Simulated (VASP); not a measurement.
Runs of VASP 6.6.1 on NiO2. It takes space group P-3m1 (No. 164, trigonal). Conventional cell: a = 2.799 Å, b = 2.799 Å, c = 4.618 Å, α = 90.00°, β = 90.00°, γ = 120.00°. Around Ni (site symmetry -3m) lie 6 O at 1.88 Å. Around O (site symmetry 3m) lie 3 Ni at 1.88 Å. The cell comes from a database or a generator and needn't be the stable form of this composition.

```tsv
cell	target pressure	gap on the mesh (eV)	pressure (GPa)	moment (μB)	largest force (eV/Å)
relaxed to 10 GPa	10 GPa	0.81	9.8	0.00	-
relaxed to 20 GPa	20 GPa	0.75	19.9	0.00	0.01
relaxed to 2 GPa	2 GPa	0.94	2.0	0.00	-
relaxed	-	(b)	0.0	0.00	0.02
relaxed to 30 GPa	30 GPa	(a)	29.9	0.00	0.01
```

Alike in all rows: task relaxation of cell and atoms; level PBE; potentials or basis VASP PAW PBE potentials, release 64 (Ni, O); spin collinear, ferromagnetic start; k mesh 8 × 8 × 5; cutoff (eV) 600; smearing fermi-dirac 0.05 eV.

Q: Estimate the missing entries.

A: (a) 0.70; (b) 1.06.

Caveats: an odd mesh through Γ misses points on the zone boundary, where band edges often lie; the cell is relaxed towards a set pressure, so the enthalpy falls and the energy may rise (some runs).

Timing: 5 timed runs behind this (PBE cell relaxation; inputs of 3 atoms) needed 6.8 to 12 min of wall time each (median 10 min), on one MPI rank of AMD EPYC 7R43 (Zen 3). Launch command: `mpirun -np 1 vasp_std > vasp.out`. The hosts were shared with other jobs, which can slow a run.
